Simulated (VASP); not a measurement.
Crystal: TiNCl.

```
CELL_PARAMETERS angstrom
3.25800 0.00000 0.00000
0.00000 3.93700 0.00000
0.00000 0.00000 7.80300
ATOMIC_POSITIONS crystal
Ti 0.00000 0.50000 0.10000
Ti 0.50000 0.00000 0.90000
N 0.50000 0.50000 0.95000
N 0.00000 0.00000 0.05000
Cl 0.50000 0.50000 0.33000
Cl 0.00000 0.00000 0.67000
```

| Quantity | Value |
| --- | --- |
| Program | VASP 6.6.1 |
| Task | relaxation of cell and atoms |
| Functional | LDA |
| Potentials or basis | VASP PAW LDA potentials, release 64 (Ti_sv, N, Cl) |
| Cutoff | 600 eV |
| k mesh | 8 × 8 × 4 |
| Occupations | gaussian, width 0.03 eV |
| Spin | no spin polarisation |

At the start: pressure -4.8 GPa; volume 16.68 Å³/atom.

Task: Where does the relaxation end?

Result: Over 31 steps the energy falls by 12.4 meV/atom and the volume is 15.74 Å³/atom (-5.7 %); space group Pmmn (No. 59, to 0.05 Å).

The path:
```csv
step,energy change (eV),largest force (eV/Å),pressure (GPa),volume (Å³)
1,0.0000,0.7405,-4.78,100.09
2,0.0396,0.9824,7.07,93.05
3,-0.0670,0.1182,0.01,96.87
4,-0.0670,0.1208,0.11,96.81
5,-0.0679,0.0579,-0.05,96.84
6,-0.0680,0.0699,-0.08,96.85
7,-0.0686,0.0255,-0.20,96.76
8,-0.0687,0.0688,-0.37,96.62
9,-0.0688,0.0305,-0.27,96.68
10,-0.0693,0.0382,-0.16,96.49
11,-0.0702,0.0614,0.22,95.90
12,-0.0694,0.1084,1.01,94.74
13,-0.0704,0.0757,0.46,95.56
14,-0.0707,0.0703,0.41,95.50
15,-0.0716,0.0544,0.33,95.30
16,-0.0727,0.0563,0.17,94.90
17,-0.0719,0.1443,-0.13,94.10
18,-0.0729,0.0829,0.11,94.66
19,-0.0733,0.0719,0.01,94.65
20,-0.0736,0.0596,-0.09,94.64
21,-0.0736,0.0439,-0.30,94.62
22,-0.0737,0.0472,-0.18,94.63
23,-0.0739,0.0186,-0.02,94.49
24,-0.0740,0.0218,0.01,94.44
25,-0.0739,0.0515,0.18,94.34
26,-0.0739,0.0267,0.08,94.42
27,-0.0740,0.0245,0.08,94.43
28,-0.0740,0.0232,0.08,94.44
29,-0.0740,0.0289,0.02,94.44
30,-0.0741,0.0367,-0.03,94.44
31,-0.0742,0.0058,-0.04,94.41
```

Final structure:
```yaml
crystal:
  lattice:
    - [3.20928, 0.00000, 0.00000]
    - [0.00000, 3.89476, 0.00000]
    - [0.00000, 0.00000, 7.55338]
  atoms:
    - { symbol: Ti, position: [0.00000, 0.50000, 0.10025] }
    - { symbol: Ti, position: [0.50000, 0.00000, 0.89975] }
    - { symbol: N, position: [0.50000, 0.50000, 0.94872] }
    - { symbol: N, position: [0.00000, 0.00000, 0.05128] }
    - { symbol: Cl, position: [0.50000, 0.50000, 0.33913] }
    - { symbol: Cl, position: [0.00000, 0.00000, 0.66087] }
```

The LDA cell relaxation behind this (6 atoms in its input) took 15 min of wall time on 2 MPI ranks of Intel Xeon 6975P-C (Granite Rapids). Launch command: `mpirun -np 2 vasp_std > vasp.out`. The host was shared with other jobs, which can slow a run.
